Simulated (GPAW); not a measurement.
Runs of GPAW 26.7.0 on ScF3. The structure is cubic, space group Pm-3m (No. 221). Conventional cell: a = 4.012 Å, b = 4.012 Å, c = 4.012 Å, α = 90.00°, β = 90.00°, γ = 90.00°. Sc (site symmetry m-3m) has 6 F at 2.01 Å as nearest neighbours. Around F (site symmetry 4/mmm) lie 2 Sc at 2.01 Å. 

```csv
task,level,potentials or basis,U,data set,band path,band points,V0 of scaled cells (Å³/atom),B0 (GPa)
equation of state,LDA,"the program's PAW data sets (release 1.2.1) made for this functional, newer versions, pw",-,F v2,-,-,15.61,106
equation of state,PBEint,"PAW data sets generated in the run's folder for this functional, pw",-,-,-,-,16.61,93
equation of state,SOGGA,"PAW data sets generated in the run's folder for this functional, pw",-,-,-,-,(a),97
equation of state,PW91,"PAW data sets generated in the run's folder for this functional, pw",-,-,-,-,(c),(b)
```

Alike in all rows: no spin polarisation; cell as given; k mesh 6 × 6 × 6; cutoff (eV) 800; smearing fermi-dirac 0.05 eV.

Estimate the missing entries.

(a) 16.26; (b) 92; (c) 16.69.

Wall times with 4 atoms in the input: SOGGA equation of state, 4.2 min; PW91 equation of state, 4.2 min; LDA equation of state, 4.2 min; PBEint equation of state, 4.4 min. They ran on one thread of Arm Neoverse V1. Each time covers all that its run computed. The hosts were shared, so the times are rough.
